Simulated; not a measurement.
The cell is IrP2 (P2_1/c) from a database of computed structures; cell and atoms were relaxed with r2SCAN. It is monoclinic, P2_1/c (No. 14); conventional cell a = 5.770 Å, b = 5.806 Å, c = 5.870 Å, β = 111.3°, 15.27 Å³ an atom. P is surrounded by 1 P at 2.22 Å and 3 Ir at 2.41–2.42 Å; P is surrounded by 1 P at 2.22 Å and 3 Ir at 2.33–2.34 Å; Ir is surrounded by 6 P at 2.33–2.42 Å.

3 runs of the program on this cell differ in the functional (and in the settings that go with it). Levels are in eV from each run's valence top; v1 is the last filled band, c1 the first empty one.

Run A, mean stress -3.4 GPa (compression positive):
```tsv
point	v2	v1	c1	c2
Γ	-1.66	-1.51	1.17	2.09
Z	-0.69	-0.69	1.86	1.86
D	-0.20	-0.20	2.00	2.00
```

Run B, mean stress -3.5 GPa (compression positive):
```tsv
point	v2	v1	c1	c2
Γ	-1.70	-1.58	1.82	2.75
Z	-0.72	-0.72	2.52	2.52
D	-0.22	-0.22	2.65	2.65
```

Run C, mean stress +2.9 GPa (compression positive):
```tsv
point	v2	v1	c1	c2
Γ	-1.39	-1.26	0.67	1.46
Z	-0.54	-0.54	1.33	1.33
D	-0.12	-0.12	1.46	1.46
```

Question: Match the runs to PBE, HSE06, PBE0.

Answer: A is HSE06, B is PBE0, C is PBE. In order of the gap: PBE 0.67, HSE06 1.17, PBE0 1.82 eV.

No spin polarisation and no zero-point or thermal motion.

No spin-orbit coupling is included; it can move band edges with weight on the heavy atoms by tenths of an eV.

The stress of a hybrid is loosely converged in these runs.

The meshes of the hybrids are coarse, so their gaps aren't converged to the digits shown.

Wall times with 12 atoms in the input: PBE band structure, 14 s; r2SCAN relaxation, 17 s; PBE relaxation, 18 s; HSE06 single point, 1.7 min; PBE0 single point, 2 min. They ran on one NVIDIA H100 GPU, with 2 threads of AMD EPYC 7R13 (Zen 3). The times give a sense of scale, and aren't a controlled comparison. The hosts were shared, and the program was a development build.
